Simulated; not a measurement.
Take a crystal in which C has been replaced by Sn on all its sites, with the cell rescaled by a rough guess (in some cases also distorted within its space group) and nothing relaxed:

```xyz
3
Lattice="1.6499 0.9526 5.1550 -1.6499 0.9526 5.1550 0.0000 -1.9051 5.1550" Properties=species:S:1:pos:R:3 pbc="T T T"
Ti    0.0000    0.0000    3.7966
Ti    0.0000    0.0000   11.6683
Sn    0.0000    0.0000    7.7325
```

Method: DFT PBEsol, scalar-relativistic, plane waves, PAW.

Plane waves to 420 eV, a k mesh through Γ of 15×15×15 on the computed 3-atom cell and Gaussian smearing (0.10 eV); no spin polarisation.

Task: What pressure does the cell carry?

Result: The pressure is 80.4 GPa (positive in compression), so the cell would expand.

Task: Is it a metal on this mesh?

Result: Yes, a band crosses the Fermi level.

Task: What is its energy against the elements in their standard states?

Result: +2.293 eV/atom at this unrelaxed geometry, with the elements in the same functional.

Run times: 3 timed runs behind this (inputs of 2 to 3 atoms) took 5 to 24 s of wall time each, on 1 to 4 threads (processor not recorded). For example: PBEsol single point, 22 s on one thread. The program was a development build.
